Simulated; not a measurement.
## P3Ir — 191Ir nuclear quadrupole resonance

Cell: a Materials Project structure (computed, not necessarily an observed phase), taken as it stands.

Space group Im-3 (No. 204); a = 8.0437 Å.

| site | Wyckoff | site symmetry | x | y | z |
| --- | --- | --- | --- | --- | --- |
| P | 24g | m.. | 0.6455 | 0.0000 | 0.1388 |
| Ir | 8c | .-3. | 0.7500 | 0.2500 | 0.2500 |

One atom of each set is listed; the run and its k-mesh use a cell of 16 atoms with edges of 6.97, 6.97, 6.97 Å.

Computed with an electronic-structure code: DFT, PBE, plane waves and PAW, scalar-relativistic, 420 eV cutoff, Γ-centred 6×6×6 k-points, Fermi–Dirac smearing 0.05 eV.

191Ir: I = 3/2, Q = 816.0 mb (year-2017 value). Static lattice, zero field.

(1) Predict the zero-field 191Ir lines of each site.

(2) And for ¹⁹³Ir (I = 3/2, Q = 751.0 mb) on Ir?

Answers

(1) For I = 3/2 there is one line, ν = (|C_Q|/2)(1 + η²/3)^½.

| site | atoms | V_zz (10²¹ V/m²) | C_Q (MHz) | η | line frequencies (MHz) |
| --- | --- | --- | --- | --- | --- |
| Ir | 4 | -5.07 | -100 | 0.00 | 50.0 |

(2) C_Q scales with Q to -92.1 MHz, with lines at 46.0 MHz.

An axis of threefold or higher order runs through Ir, so V_zz lies along it and η is zero.

With no gap above 0.1 eV, as in a metal, the gradients can converge slowly in k. Spin–orbit coupling is left out, which by the program's warning shifts gradients at and beside Ir by some per cent, and by up to a factor of two.

Timing: the run behind this (16 atoms in its input) took 28 s of wall time on one thread of Intel Xeon Platinum 8375C (Ice Lake). Command: `dft run input.yaml --threads 1 --pin off --max-ram 2560MiB --backend cpu --events-out ev --progress --plain --runs-dir out`. The host was shared, and the program was a development build.
